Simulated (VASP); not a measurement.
The system is Ti3Pd5.

```
Ti Pd
1.0
     3.27980    0.00000    0.00000
     0.00000    3.27980    0.00000
     0.00000    0.00000   11.45501
Ti Pd
3 5
Cartesian
  1.6399 1.6399 1.5790
  1.6399 1.6399 9.8760
  0.0000 0.0000 5.7275
  0.0000 0.0000 2.7759
  1.6399 1.6399 7.0976
  1.6399 1.6399 4.3574
  0.0000 0.0000 8.6791
  0.0000 0.0000 0.0000
```

The cell comes from a database or a generator and needn't be the stable form of this composition.

```yaml
Program: VASP 6.6.1
Task: relaxation of cell and atoms
Functional: PBE
Potentials_or_basis: VASP PAW PBE potentials, release 64 (Ti_sv, Pd)
Cutoff: 600 eV
k_mesh: 6 × 6 × 2
Occupations: gaussian, width 0.1 eV
Spin: no spin polarisation
```

At the start: pressure 3.1 GPa; volume 15.40 Å³/atom.

Task: How do energy, volume and symmetry change on relaxing?

Result: Over 5 steps the energy falls by 2.6 meV/atom and the volume is 15.67 Å³/atom (+1.8 %); space group P4/mmm (No. 123, to 0.05 Å).

The path:
```csv
step,energy change (eV),largest force (eV/Å),pressure (GPa),volume (Å³)
1,0.0000,0.0423,3.05,123.22
2,0.0183,0.1160,-3.86,128.53
3,-0.0202,0.0567,-0.02,125.41
4,-0.0202,0.0556,0.03,125.37
5,-0.0205,0.0281,0.03,125.39
```

Final structure:
```
Ti Pd
1.0
     3.29770    0.00000    0.00000
     0.00000    3.29770    0.00000
     0.00000    0.00000   11.53017
Ti Pd
3 5
Direct
  0.50000 0.50000 0.13783
  0.50000 0.50000 0.86217
  0.00000 0.00000 0.50000
  0.00000 0.00000 0.24211
  0.50000 0.50000 0.61943
  0.50000 0.50000 0.38057
  0.00000 0.00000 0.75789
  0.00000 0.00000 0.00000
```

The PBE cell relaxation behind this (8 atoms in its input) took 17 min (wall time) on one MPI rank of Intel Xeon 6975P-C (Granite Rapids). The command was `mpirun -np 1 vasp_std > vasp.out`. The host was shared, so the time is rough.
